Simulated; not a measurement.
YbSi2:

```
Yb Si
1.0
     3.77100    0.00000    0.00000
    -1.88550    3.26578    0.00000
     0.00000    0.00000    4.09800
Yb Si
1 2
Direct
  0.00000 0.00000 0.00000
  0.66667 0.33333 0.50000
  0.33333 0.66667 0.50000
```

Base run:

- Program: an electronic-structure code
- Functional: r2SCAN
- Potentials or basis: all-electron LAPW, scalar-relativistic
- Cutoff: 250 eV (chosen from the basis error)
- Basis error allowed: 0.002 eV/atom
- k mesh: 8 × 8 × 7
- Occupations: fermi-dirac, width 0.05 eV
- Spin: collinear spin, ferromagnetic start
- Starting moments: [1.0, 0.0, 0.0] μB

Its results: pressure 14.1 GPa; net moment 0.00 μB per cell.

Task: The run is repeated on the same cell with these changes: functional from r2SCAN to LDA. What comes out?

Result: Pressure 7.9 GPa; net moment 0.00 μB per cell.

Caveats: an open f shell can end in a state above the lowest; the starting moments weren't kept.

Wall times with 3 atoms in the input: LDA band structure, 23 s; r2SCAN band structure, 31 s. They ran on 4 threads of Arm Neoverse V2. This isn't a like-for-like benchmark. The hosts were shared with other jobs. The program was a development build.
